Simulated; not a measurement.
# HfO2 under changes of volume

One of the cells (11.152 Å³/atom); the others are scaled copies at fixed shape and fractional positions:

```
Hf O
1.0
     0.00000    2.55750    2.55750
     2.55750    0.00000    2.55750
     2.55750    2.55750    0.00000
Hf O
1 2
Cartesian
  0.0000 0.0000 0.0000
  3.8363 3.8363 3.8363
  1.2788 1.2788 1.2788
```

Measurements of this composition are mostly on another form, of space group No. 14.

```yaml
Program: an electronic-structure code
Functional: r2SCAN
Potentials_or_basis: all-electron LAPW, scalar-relativistic
Cutoff: 343 eV (chosen from the basis error)
Basis_error_allowed: 0.002 eV/atom
k_mesh: 9 × 9 × 9
Occupations: fermi-dirac, width 0.05 eV
Spin: no spin polarisation
```

```tsv
volume (Å³/atom)	energy over the lowest point (meV/atom)	pressure (GPa)	gap on the mesh (eV)
10.483	6.96	8.1	4.49
10.706	0.00	2.0	4.43
10.929	1.17	-3.5	4.37
11.152	?	?	?
11.375	24.62	-13.0	4.25
11.598	45.50	-17.0	4.20
11.821	71.66	-20.5	4.14
```

Q: What does the run at 11.152 Å³/atom give?

A: Energy over the lowest point 9.63 meV/atom; pressure -8.5 GPa; gap on the mesh 4.31 eV.

Worked out: A Birch-Murnaghan fit of order 3 (a polynomial in V^(-2/3)) to the other rows has its minimum at 10.78 Å³/atom with B0 = V·E''(V) = 271 GPa and B' = 4.2. It gives 9.62 meV/atom at 11.152 Å³/atom, against the run's 9.63, and -dE/dV = -8.5 GPa, against -8.5. A straight line through the other rows of the gap, of slope -2.91 eV per unit of ln V, gives 4.31 eV, against the run's 4.31.

Energies are extrapolated to zero smearing.

Caveats: spin-orbit coupling is left out, which moves the levels of the heavy elements; an odd mesh through Γ misses points on the zone boundary, where band edges often lie.

Timing: 7 timed runs behind this (r2SCAN single point; inputs of 3 atoms) needed 9.2 to 11 s of wall time each (median 9.4 s), on 2 threads of Arm Neoverse V2. Launch command: `dft run input.yaml --threads 2 --pin off --max-ram 6144MiB --backend cpu --events-out ev --progress --plain --runs-dir out`. The hosts were shared, so the times are rough. The program was a development build.
